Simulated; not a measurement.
The calculation used DFT PBE, scalar-relativistic, plane waves, PAW. All cells share a 420 eV cutoff and Γ-centred k meshes spaced at most about 0.3 Å⁻¹ (about 0.25 or finer for metals, 2π included). No spin polarisation.

Formation energies are uncorrected and count from the elements' standard states at the same level.

These are static total energies at zero pressure. Weakly bound directions are ill-defined at this level, which has no dispersion term. Kohn–Sham gaps at this level usually fall short of measured ones.

Other known phases may be missing, and cells that fell apart into unbonded atoms are left out.

A binary system X–Z gave these lowest structures (from databases or invented), with X the less electronegative element:

| x(Z) | space group | V (Å³/atom) | ΔE_f (eV/atom) | gap on mesh (eV) |
| --- | --- | --- | --- | --- |
| 0.200 | Pm-3m (No. 221) | 27.2 | 0.04 | 0.00 |
| 0.333 | P4mm (No. 99) | 22.7 | -0.01 | 0.00 |
| 0.400 | P-4m2 (No. 115) | 29.4 | 0.05 | 0.00 |
| 0.500 | Fm-3m (No. 225) | 14.1 | -0.20 | 3.76 |
| 0.600 | P4/mmm (No. 123) | 17.8 | 0.40 | 0.00 |
| 0.667 | P-6m2 (No. 187) | 18.5 | 0.17 | 1.51 |
| 0.857 | Pm-3m (No. 221) | 9.4 | 0.21 | 0.00 |
| 0.889 | I4/mmm (No. 139) | 7.8 | 0.57 | 0.00 |

Task: X is an s-block element of period 3 and Z is an s-block element of period 1. Which are they?

Result: X = Na, Z = H. The deepest point is NaH (Fm-3m, 14.1 Å³/atom, -0.20 eV/atom). Other pairs may give like rows; this one was computed.

Some types were kept out of the candidates beforehand, so the set may lack a known form.
